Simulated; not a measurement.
# CdAg: how the smearing width on a coarse mesh moves the results

Level of theory: DFT PBE, scalar-relativistic, plane waves, PAW.

```cif
data_structure
_symmetry_space_group_name_H-M 'P 1'
_symmetry_Int_Tables_number 1
_cell_length_a 5.0915
_cell_length_b 5.0915
_cell_length_c 5.0915
_cell_angle_alpha 34.520
_cell_angle_beta 34.520
_cell_angle_gamma 34.520
_cell_volume 37.82
loop_
_atom_site_label
_atom_site_type_symbol
_atom_site_fract_x
_atom_site_fract_y
_atom_site_fract_z
_atom_site_occupancy
Cd1 Cd 0.50000 0.50000 0.50000 1
Ag1 Ag 0.00000 0.00000 0.00000 1
```

* plane-wave cutoff: 420 eV
* Γ-centred k-mesh: 9×9×9
* spin treatment: unpolarised

The atoms stay fixed while the smearing width on a coarse mesh is varied. ΔE is the energy extrapolated to zero smearing, less that of the reference run (18×18×18 Γ-centred mesh, Gaussian smearing 0.1 eV). The cell isn't necessarily relaxed at this level. Pressure is positive in compression.

| rule, width (eV) | ΔE (meV/atom) | ΔF, free energy (meV/atom) | P (GPa) |
| --- | --- | --- | --- |
| Gaussian 0.01 | -14.0 | -13.4 | 2.43 |
| Gaussian 0.05 | -14.1 | -13.5 | 2.45 |
| Gaussian 0.1 | -14.0 | -13.8 | 2.48 |
| Gaussian 0.2 | -14.1 | -15.1 | 2.49 |
| Gaussian 0.4 | -13.3 | -20.6 | 2.52 |

Cost: 5 timed runs behind this (PBE single point; inputs of 2 atoms) needed 2.4 to 3 s of wall time each (median 2.6 s), on 2 threads (processor not recorded). The program was a development build.
